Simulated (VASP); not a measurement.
# Al2Ru (I4/mmm) in VASP: notebook, part 5 of 8

VASP 6.6.1. Earlier steps stand in the parts before.

## 57. Equation of state, PBE, 14.12 Å³/atom

File INCAR:

```
SYSTEM = Al2Ru
ADDGRID  = .FALSE.      
ALGO     = Normal         ! electronic algorithm
EDIFF    = 1E-5           ! SCF threshold, eV
ENCUT    = 450            ! plane-wave cutoff, eV
GGA      = PE             ! functional
ISIF     = 2              ! what is computed and relaxed
ISMEAR   = 1              ! smearing method
LASPH    = .TRUE.         ! aspherical terms in the spheres
LCHARG   = .FALSE.        ! write CHGCAR
LREAL    = .FALSE.        ! projectors in reciprocal space
LWAVE    = .FALSE.        ! write WAVECAR
NELM     = 100            ! most SCF steps
PREC     = Accurate       ! precision mode
SIGMA    = 0.1            ! smearing width, eV
```

File KPOINTS:

```
k-points
0
G
  5 5 5
  0 0 0
```

File POSCAR:

```
Al2Ru
1.0
   -1.5758723438      1.5758723438      4.2636083640
    1.5758723438     -1.5758723438      4.2636083640
    1.5758723438      1.5758723438     -4.2636083640
Ru Al
1 2
Direct
    0.0000000000      0.0000000000      0.0000000000
    0.3407978100      0.3407978100      0.0000000000
    0.6592021900      0.6592021900      0.0000000000
```

Potentials or basis: VASP PAW PBE potentials, release 64 (Ru_pv, Al).

Launch:

```
$ cat potpaw_PBE.64/Ru_pv/POTCAR potpaw_PBE.64/Al/POTCAR > POTCAR
$ mpirun -np 1 vasp_std > vasp.out
```

It took 8.6 s on 1 thread of Intel Xeon 6975P-C (Granite Rapids), shared host; peak memory 0.2 GiB.

These settings aren't checked as converged: the numbers below hold their error.

What came out:

| Property | Result |
| --- | --- |
| Free energy | -18.7214 eV |
| Pressure | -1.4 GPa |
| Largest force | 0.099 eV/Å |
| Band gap on the k mesh | 0.06 eV, indirect (least direct gap 1.07 eV) |

Caveat: the k mesh is coarse (spacing up to 0.56 Å⁻¹), so the values aren't converged; an odd mesh through Γ misses points on the zone boundary, where band edges often lie.

## 58. Equation of state, PBE, 13.30 Å³/atom

INCAR, as its differences from that of step 57:

```diff
@@ -1,5 +1,5 @@
 SYSTEM = Al2Ru
-ADDGRID  = .FALSE.      
+ADDGRID  = .TRUE.       
 ALGO     = Normal         ! electronic algorithm
-EDIFF    = 1E-5           ! SCF threshold, eV
+EDIFF    = 1E-6           ! SCF threshold, eV
 ENCUT    = 450            ! plane-wave cutoff, eV
```

KPOINTS is that of step 57.

File POSCAR:

```
Al2Ru
1.0
   -1.5446587077      1.5446587077      4.1791581733
    1.5446587077     -1.5446587077      4.1791581733
    1.5446587077      1.5446587077     -4.1791581733
Ru Al
1 2
Direct
    0.0000000000      0.0000000000      0.0000000000
    0.3407978100      0.3407978100      0.0000000000
    0.6592021900      0.6592021900      0.0000000000
```

Launch:

```
$ cat potpaw_PBE.64/Ru_pv/POTCAR potpaw_PBE.64/Al/POTCAR > POTCAR
$ mpirun -np 1 vasp_std > vasp.out
```

Run time: 18 s. Hardware: 1 thread of Intel Xeon 6975P-C (Granite Rapids), shared host; peak memory 0.35 GiB.

These settings aren't checked as converged: the numbers below hold their error.

What came out:

- Free energy: -18.6569 eV
- Pressure: 10.1 GPa
- Largest force: 0.107 eV/Å
- Band gap on the k mesh: 0.08 eV, indirect (least direct gap 1.11 eV)

Caveat: the k mesh is coarse (spacing up to 0.58 Å⁻¹), so the values aren't converged; an odd mesh through Γ misses points on the zone boundary, where band edges often lie.

## 59. Equation of state, PBE, 14.12 Å³/atom

INCAR is that of step 58.

KPOINTS is that of step 58.

File POSCAR:

```
Al2Ru
1.0
   -1.5758723438      1.5758723438      4.2636083640
    1.5758723438     -1.5758723438      4.2636083640
    1.5758723438      1.5758723438     -4.2636083640
Ru Al
1 2
Direct
    0.0000000000      0.0000000000      0.0000000000
    0.3407978100      0.3407978100      0.0000000000
    0.6592021900      0.6592021900      0.0000000000
```

Launch:

```
$ cat potpaw_PBE.64/Ru_pv/POTCAR potpaw_PBE.64/Al/POTCAR > POTCAR
$ mpirun -np 1 vasp_std > vasp.out
```

Run time: 22 s. Hardware: 1 thread of Intel Xeon 6975P-C (Granite Rapids), shared host; peak memory 0.34 GiB.

These settings aren't checked as converged: the numbers below hold their error.

Results:

```yaml
Free_energy: -18.7214 eV
Pressure: -1.3 GPa
Largest_force: 0.101 eV/Å
Band_gap_on_the_k_mesh: 0.06 eV, indirect (least direct gap 1.07 eV)
```

Caveat: the k mesh is coarse (spacing up to 0.56 Å⁻¹), so the values aren't converged; an odd mesh through Γ misses points on the zone boundary, where band edges often lie.

## 60. Equation of state, PBE, 13.30 Å³/atom

INCAR, as its differences from that of step 59:

```diff
@@ -1,3 +1,3 @@
 SYSTEM = Al2Ru
-ADDGRID  = .TRUE.       
+ADDGRID  = .FALSE.      
 ALGO     = Normal         ! electronic algorithm
@@ -8,3 +8,3 @@
 ISMEAR   = 1              ! smearing method
-LASPH    = .TRUE.         ! aspherical terms in the spheres
+LASPH    = .FALSE.        ! aspherical terms in the spheres
 LCHARG   = .FALSE.        ! write CHGCAR
```

KPOINTS is that of step 59.

File POSCAR:

```
Al2Ru
1.0
   -1.5446587077      1.5446587077      4.1791581733
    1.5446587077     -1.5446587077      4.1791581733
    1.5446587077      1.5446587077     -4.1791581733
Ru Al
1 2
Direct
    0.0000000000      0.0000000000      0.0000000000
    0.3407978100      0.3407978100      0.0000000000
    0.6592021900      0.6592021900      0.0000000000
```

Potentials or basis: VASP PAW PBE potentials, release 64 (Ru_pv, Al).

Launch:

```
$ cat potpaw_PBE.64/Ru_pv/POTCAR potpaw_PBE.64/Al/POTCAR > POTCAR
$ mpirun -np 1 vasp_std > vasp.out
```

It took 8.1 s on 1 thread of Intel Xeon 6975P-C (Granite Rapids), shared host; peak memory 0.2 GiB.

These settings aren't checked as converged: the numbers below hold their error.

What came out:

* Free energy: -18.6552 eV
* Pressure: 10.1 GPa
* Largest force: 0.105 eV/Å
* Band gap on the k mesh: 0.08 eV, indirect (least direct gap 1.11 eV)

Caveat: the k mesh is coarse (spacing up to 0.58 Å⁻¹), so the values aren't converged; an odd mesh through Γ misses points on the zone boundary, where band edges often lie.

## 61. Equation of state, PBE, 14.12 Å³/atom

INCAR is that of step 60.

KPOINTS is that of step 60.

File POSCAR:

```
Al2Ru
1.0
   -1.5758723438      1.5758723438      4.2636083640
    1.5758723438     -1.5758723438      4.2636083640
    1.5758723438      1.5758723438     -4.2636083640
Ru Al
1 2
Direct
    0.0000000000      0.0000000000      0.0000000000
    0.3407978100      0.3407978100      0.0000000000
    0.6592021900      0.6592021900      0.0000000000
```

Launch:

```
$ cat potpaw_PBE.64/Ru_pv/POTCAR potpaw_PBE.64/Al/POTCAR > POTCAR
$ mpirun -np 1 vasp_std > vasp.out
```

Wall time 8.5 s (1 thread of Intel Xeon 6975P-C (Granite Rapids), shared host); peak memory 0.19 GiB.

These settings aren't checked as converged: the numbers below hold their error.

What came out:

```yaml
Free_energy: -18.7198 eV
Pressure: -1.3 GPa
Largest_force: 0.103 eV/Å
Band_gap_on_the_k_mesh: 0.05 eV, indirect (least direct gap 1.06 eV)
```

Caveat: the k mesh is coarse (spacing up to 0.56 Å⁻¹), so the values aren't converged; an odd mesh through Γ misses points on the zone boundary, where band edges often lie.

## 62. Equation of state, PBE, 13.30 Å³/atom

File INCAR:

```
SYSTEM = Al2Ru
ADDGRID  = .FALSE.      
ALGO     = Normal         ! electronic algorithm
EDIFF    = 1E-4           ! SCF threshold, eV
ENCUT    = 450            ! plane-wave cutoff, eV
GGA      = PE             ! functional
ISIF     = 2              ! what is computed and relaxed
ISMEAR   = 1              ! smearing method
LASPH    = .TRUE.         ! aspherical terms in the spheres
LCHARG   = .FALSE.        ! write CHGCAR
LREAL    = Auto         
LWAVE    = .FALSE.        ! write WAVECAR
NELM     = 100            ! most SCF steps
PREC     = Normal         ! precision mode
SIGMA    = 0.1            ! smearing width, eV
```

KPOINTS is that of step 61.

File POSCAR:

```
Al2Ru
1.0
   -1.5446587077      1.5446587077      4.1791581733
    1.5446587077     -1.5446587077      4.1791581733
    1.5446587077      1.5446587077     -4.1791581733
Ru Al
1 2
Direct
    0.0000000000      0.0000000000      0.0000000000
    0.3407978100      0.3407978100      0.0000000000
    0.6592021900      0.6592021900      0.0000000000
```

Launch:

```
$ cat potpaw_PBE.64/Ru_pv/POTCAR potpaw_PBE.64/Al/POTCAR > POTCAR
$ mpirun -np 1 vasp_std > vasp.out
```

It took 4.6 s on 1 thread of Intel Xeon 6975P-C (Granite Rapids), shared host; peak memory 0.14 GiB.

The run converged, but some of its settings lie outside the range that counts as converged, so its numbers aren't taken as properties of the crystal.

What came out:

```
Free energy            : -18.6563 eV
Pressure               : 10.3 GPa
Largest force          : 0.110 eV/Å
Band gap on the k mesh : 0.08 eV, indirect (least direct gap 1.11 eV)
```

Caveat: the k mesh is coarse (spacing up to 0.58 Å⁻¹), so the values aren't converged; an odd mesh through Γ misses points on the zone boundary, where band edges often lie.

## 63. Equation of state, PBE, 14.12 Å³/atom

INCAR is that of step 62.

KPOINTS is that of step 62.

File POSCAR:

```
Al2Ru
1.0
   -1.5758723438      1.5758723438      4.2636083640
    1.5758723438     -1.5758723438      4.2636083640
    1.5758723438      1.5758723438     -4.2636083640
Ru Al
1 2
Direct
    0.0000000000      0.0000000000      0.0000000000
    0.3407978100      0.3407978100      0.0000000000
    0.6592021900      0.6592021900      0.0000000000
```

Potentials or basis: VASP PAW PBE potentials, release 64 (Ru_pv, Al).

Launch:

```
$ cat potpaw_PBE.64/Ru_pv/POTCAR potpaw_PBE.64/Al/POTCAR > POTCAR
$ mpirun -np 1 vasp_std > vasp.out
```

Run time: 7.3 s. Hardware: 1 thread of Intel Xeon 6975P-C (Granite Rapids), shared host; peak memory 0.15 GiB.

The run converged, but some of its settings lie outside the range that counts as converged, so its numbers aren't taken as properties of the crystal.

Results:

- Free energy: -18.7203 eV
- Pressure: -1.2 GPa
- Largest force: 0.097 eV/Å
- Band gap on the k mesh: 0.05 eV, indirect (least direct gap 1.07 eV)

Caveat: the k mesh is coarse (spacing up to 0.56 Å⁻¹), so the values aren't converged; an odd mesh through Γ misses points on the zone boundary, where band edges often lie.

## 64. Equation of state, PBE, 13.30 Å³/atom

File INCAR:

```
SYSTEM = Al2Ru
ADDGRID  = .FALSE.      
ALGO     = Normal         ! electronic algorithm
EDIFF    = 1E-6           ! SCF threshold, eV
ENCUT    = 250            ! plane-wave cutoff, eV
GGA      = PE             ! functional
ISIF     = 2              ! what is computed and relaxed
ISMEAR   = 1              ! smearing method
LASPH    = .TRUE.         ! aspherical terms in the spheres
LCHARG   = .FALSE.        ! write CHGCAR
LREAL    = .FALSE.        ! projectors in reciprocal space
LWAVE    = .FALSE.        ! write WAVECAR
NELM     = 100            ! most SCF steps
PREC     = Accurate       ! precision mode
SIGMA    = 0.1            ! smearing width, eV
```

File KPOINTS:

```
k-points
0
G
  7 7 7
  0 0 0
```

File POSCAR:

```
Al2Ru
1.0
   -1.5446587077      1.5446587077      4.1791581733
    1.5446587077     -1.5446587077      4.1791581733
    1.5446587077      1.5446587077     -4.1791581733
Ru Al
1 2
Direct
    0.0000000000      0.0000000000      0.0000000000
    0.3407978100      0.3407978100      0.0000000000
    0.6592021900      0.6592021900      0.0000000000
```

Launch:

```
$ cat potpaw_PBE.64/Ru_pv/POTCAR potpaw_PBE.64/Al/POTCAR > POTCAR
$ mpirun -np 1 vasp_std > vasp.out
```

Run time: 4.5 s. Hardware: 1 thread of Intel Xeon 6975P-C (Granite Rapids), shared host; peak memory 0.13 GiB.

These settings aren't checked as converged: the numbers below hold their error.

What came out:

- Free energy: -18.6113 eV
- Largest force: 0.175 eV/Å
- Band gap on the k mesh: 0.22 eV, indirect (least direct gap 0.70 eV)

Caveat: the cutoff is under 1.25 times the usual one of these potentials, so pressure, stress and relaxed cells hold a basis-set (Pulay) error; an odd mesh through Γ misses points on the zone boundary, where band edges often lie.

## 65. Equation of state, PBE, 14.12 Å³/atom

INCAR is that of step 64.

KPOINTS is that of step 64.

File POSCAR:

```
Al2Ru
1.0
   -1.5758723438      1.5758723438      4.2636083640
    1.5758723438     -1.5758723438      4.2636083640
    1.5758723438      1.5758723438     -4.2636083640
Ru Al
1 2
Direct
    0.0000000000      0.0000000000      0.0000000000
    0.3407978100      0.3407978100      0.0000000000
    0.6592021900      0.6592021900      0.0000000000
```

Launch:

```
$ cat potpaw_PBE.64/Ru_pv/POTCAR potpaw_PBE.64/Al/POTCAR > POTCAR
$ mpirun -np 1 vasp_std > vasp.out
```

Wall time 8.9 s (1 thread of Intel Xeon 6975P-C (Granite Rapids), shared host); peak memory 0.15 GiB.

The run converged, but some of its settings lie outside the range that counts as converged, so its numbers aren't taken as properties of the crystal.

Results:

```
Free energy            : -18.6806 eV
Largest force          : 0.027 eV/Å
Band gap on the k mesh : 0.20 eV, indirect (least direct gap 0.66 eV)
```

Caveat: the cutoff is under 1.25 times the usual one of these potentials, so pressure, stress and relaxed cells hold a basis-set (Pulay) error; an odd mesh through Γ misses points on the zone boundary, where band edges often lie.

## 66. Equation of state, PBE, 13.30 Å³/atom

INCAR, as its differences from that of step 65:

```diff
@@ -4,3 +4,3 @@
 EDIFF    = 1E-6           ! SCF threshold, eV
-ENCUT    = 250            ! plane-wave cutoff, eV
+ENCUT    = 550            ! plane-wave cutoff, eV
 GGA      = PE             ! functional
```

File KPOINTS:

```
k-points
0
G
  5 5 5
  0 0 0
```

File POSCAR:

```
Al2Ru
1.0
   -1.5446587077      1.5446587077      4.1791581733
    1.5446587077     -1.5446587077      4.1791581733
    1.5446587077      1.5446587077     -4.1791581733
Ru Al
1 2
Direct
    0.0000000000      0.0000000000      0.0000000000
    0.3407978100      0.3407978100      0.0000000000
    0.6592021900      0.6592021900      0.0000000000
```

Potentials or basis: VASP PAW PBE potentials, release 64 (Ru_pv, Al).

Launch:

```
$ cat potpaw_PBE.64/Ru_pv/POTCAR potpaw_PBE.64/Al/POTCAR > POTCAR
$ mpirun -np 1 vasp_std > vasp.out
```

It took 11 s on 1 thread of Intel Xeon 6975P-C (Granite Rapids), shared host; peak memory 0.2 GiB.

The run converged, but some of its settings lie outside the range that counts as converged, so its numbers aren't taken as properties of the crystal.

What came out:

| Property | Result |
| --- | --- |
| Free energy | -18.6574 eV |
| Pressure | 10.1 GPa |
| Largest force | 0.106 eV/Å |
| Band gap on the k mesh | 0.08 eV, indirect (least direct gap 1.11 eV) |

Caveat: the k mesh is coarse (spacing up to 0.58 Å⁻¹), so the values aren't converged; an odd mesh through Γ misses points on the zone boundary, where band edges often lie.

## 67. Equation of state, PBE, 14.12 Å³/atom

INCAR is that of step 66.

KPOINTS is that of step 66.

File POSCAR:

```
Al2Ru
1.0
   -1.5758723438      1.5758723438      4.2636083640
    1.5758723438     -1.5758723438      4.2636083640
    1.5758723438      1.5758723438     -4.2636083640
Ru Al
1 2
Direct
    0.0000000000      0.0000000000      0.0000000000
    0.3407978100      0.3407978100      0.0000000000
    0.6592021900      0.6592021900      0.0000000000
```

Launch:

```
$ cat potpaw_PBE.64/Ru_pv/POTCAR potpaw_PBE.64/Al/POTCAR > POTCAR
$ mpirun -np 1 vasp_std > vasp.out
```

It took 15 s on 1 thread of Intel Xeon 6975P-C (Granite Rapids), shared host; peak memory 0.23 GiB.

The run converged, but some of its settings lie outside the range that counts as converged, so its numbers aren't taken as properties of the crystal.

Results:

```
Free energy            : -18.7216 eV
Pressure               : -1.2 GPa
Largest force          : 0.102 eV/Å
Band gap on the k mesh : 0.06 eV, indirect (least direct gap 1.07 eV)
```

Caveat: the k mesh is coarse (spacing up to 0.56 Å⁻¹), so the values aren't converged; an odd mesh through Γ misses points on the zone boundary, where band edges often lie.

## 68. Equation of state, PBE, 13.30 Å³/atom

INCAR, as its differences from that of step 67:

```diff
@@ -4,3 +4,3 @@
 EDIFF    = 1E-6           ! SCF threshold, eV
-ENCUT    = 550            ! plane-wave cutoff, eV
+ENCUT    = 300            ! plane-wave cutoff, eV
 GGA      = PE             ! functional
```

File KPOINTS:

```
k-points
0
G
  7 7 7
  0 0 0
```

File POSCAR:

```
Al2Ru
1.0
   -1.5446587077      1.5446587077      4.1791581733
    1.5446587077     -1.5446587077      4.1791581733
    1.5446587077      1.5446587077     -4.1791581733
Ru Al
1 2
Direct
    0.0000000000      0.0000000000      0.0000000000
    0.3407978100      0.3407978100      0.0000000000
    0.6592021900      0.6592021900      0.0000000000
```

Launch:

```
$ cat potpaw_PBE.64/Ru_pv/POTCAR potpaw_PBE.64/Al/POTCAR > POTCAR
$ mpirun -np 1 vasp_std > vasp.out
```

Run time: 8.4 s. Hardware: 1 thread of Intel Xeon 6975P-C (Granite Rapids), shared host; peak memory 0.15 GiB.

The run converged, but some of its settings lie outside the range that counts as converged, so its numbers aren't taken as properties of the crystal.

Results:

```yaml
Free_energy: -18.6384 eV
Pressure: 9.8 GPa
Largest_force: 0.171 eV/Å
Band_gap_on_the_k_mesh: 0.22 eV, indirect (least direct gap 0.70 eV)
```

Caveat: an odd mesh through Γ misses points on the zone boundary, where band edges often lie.

## 69. Equation of state, PBE, 14.12 Å³/atom

INCAR is that of step 68.

KPOINTS is that of step 68.

File POSCAR:

```
Al2Ru
1.0
   -1.5758723438      1.5758723438      4.2636083640
    1.5758723438     -1.5758723438      4.2636083640
    1.5758723438      1.5758723438     -4.2636083640
Ru Al
1 2
Direct
    0.0000000000      0.0000000000      0.0000000000
    0.3407978100      0.3407978100      0.0000000000
    0.6592021900      0.6592021900      0.0000000000
```

Potentials or basis: VASP PAW PBE potentials, release 64 (Ru_pv, Al).

Launch:

```
$ cat potpaw_PBE.64/Ru_pv/POTCAR potpaw_PBE.64/Al/POTCAR > POTCAR
$ mpirun -np 1 vasp_std > vasp.out
```

Run time: 8.5 s. Hardware: 1 thread of Intel Xeon 6975P-C (Granite Rapids), shared host; peak memory 0.15 GiB.

The run converged, but some of its settings lie outside the range that counts as converged, so its numbers aren't taken as properties of the crystal.

Results:

| Property | Result |
| --- | --- |
| Free energy | -18.7061 eV |
| Pressure | -1.5 GPa |
| Largest force | 0.030 eV/Å |
| Band gap on the k mesh | 0.20 eV, indirect (least direct gap 0.66 eV) |

Caveat: an odd mesh through Γ misses points on the zone boundary, where band edges often lie.

## 70. Equation of state, PBE, 13.30 Å³/atom

INCAR, as its differences from that of step 69:

```diff
@@ -4,3 +4,3 @@
 EDIFF    = 1E-6           ! SCF threshold, eV
-ENCUT    = 300            ! plane-wave cutoff, eV
+ENCUT    = 350            ! plane-wave cutoff, eV
 GGA      = PE             ! functional
```

KPOINTS is that of step 69.

File POSCAR:

```
Al2Ru
1.0
   -1.5446587077      1.5446587077      4.1791581733
    1.5446587077     -1.5446587077      4.1791581733
    1.5446587077      1.5446587077     -4.1791581733
Ru Al
1 2
Direct
    0.0000000000      0.0000000000      0.0000000000
    0.3407978100      0.3407978100      0.0000000000
    0.6592021900      0.6592021900      0.0000000000
```

Launch:

```
$ cat potpaw_PBE.64/Ru_pv/POTCAR potpaw_PBE.64/Al/POTCAR > POTCAR
$ mpirun -np 1 vasp_std > vasp.out
```

It took 12 s on 1 thread of Intel Xeon 6975P-C (Granite Rapids), shared host; peak memory 0.17 GiB.

The run converged, but some of its settings lie outside the range that counts as converged, so its numbers aren't taken as properties of the crystal.

Results:

```yaml
Free_energy: -18.6440 eV
Pressure: 9.5 GPa
Largest_force: 0.167 eV/Å
Band_gap_on_the_k_mesh: 0.22 eV, indirect (least direct gap 0.70 eV)
```

Caveat: an odd mesh through Γ misses points on the zone boundary, where band edges often lie.

(Part 5 of 8 ends here.)
